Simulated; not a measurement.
Runs of the program on LiTaO3. Symmetry: R3c, No. 161, trigonal system. The conventional cell has a = 5.154 Å, b = 5.154 Å, c = 13.783 Å, α = 90.00°, β = 90.00°, γ = 120.00°. Ta (site symmetry 3) is surrounded by 6 O at 1.91 to 2.07 Å. O (site symmetry 1) has 2 Ta at 1.91 to 2.07 Å and 1 Li at 2.04 Å as nearest neighbours. Li (site symmetry 3) has 6 O at 2.04 to 2.31 Å as nearest neighbours.

| task | level | U | cell | hubbard projectors | double counting | gap on the mesh (eV) | pressure (GPa) | largest force (eV/Å) |
| --- | --- | --- | --- | --- | --- | --- | --- | --- |
| density of states | PBE+U | Ta d U = 4 eV | as given | ortho-atomic (the default) | fll (the default) | 4.40 | 7.0 | 0.43 |
| density of states | PBE+U | Ta d U = 5 eV | as given | ortho-atomic (the default) | fll (the default) | (d) | 7.6 | 0.51 |
| density of states | PBE+U | Ta d U = 8 eV | as given | ortho-atomic (the default) | fll (the default) | 5.06 | 9.5 | 0.79 |
| density of states | PBE+U | Ta d U = 6 eV | as given | ortho-atomic (the default) | fll (the default) | (b) | 8.2 | 0.60 |
| relaxation of the atoms | PBE | - | atoms relaxed from: strained by -2 % | - | - | 3.96 | 6.4 | - |
| relaxation of the atoms | PBE | - | atoms relaxed from: strained by +1 % | - | - | (a) | 1.7 | 0.01 |
| density of states | PBE+U | Ta d U = 3 eV | as given | ortho-atomic (the default) | fll (the default) | 4.26 | (c) | 0.37 |
| relaxation of the atoms | PBE | - | atoms relaxed from: strained by -4 % | - | - | 4.04 | 9.8 | 0.01 |

Alike in all rows: potentials or basis built-in PAW; no spin polarisation; k mesh 5 × 5 × 5; cutoff (eV) 420; smearing fermi-dirac 0.05 eV.

**Question.** Fill in the values left out.

**Answer.** (a) 3.83; (b) 4.70; (c) 6.5; (d) 4.54.

Caveats: odd divisions of the mesh miss points on the zone boundary, where band edges often lie, so the gap on the mesh can be too wide; spin-orbit coupling is left out, which moves the levels of the heavy elements; the thresholds are loose for stress (some runs).

A k mesh can miss the band edges, and the runs leave out spin-orbit coupling on Ta.

Timing: 8 timed runs behind this (inputs of 10 atoms) took 9.4 to 18 s of wall time each (median 10 s), on 4 threads of Arm Neoverse V1 or Arm Neoverse V2. Launch command: `dft run input.yaml --threads 4 --pin off --max-ram 11264MiB --backend cpu --events-out ev --progress --plain --runs-dir out`. The hosts were shared with other jobs. The program was a development build.
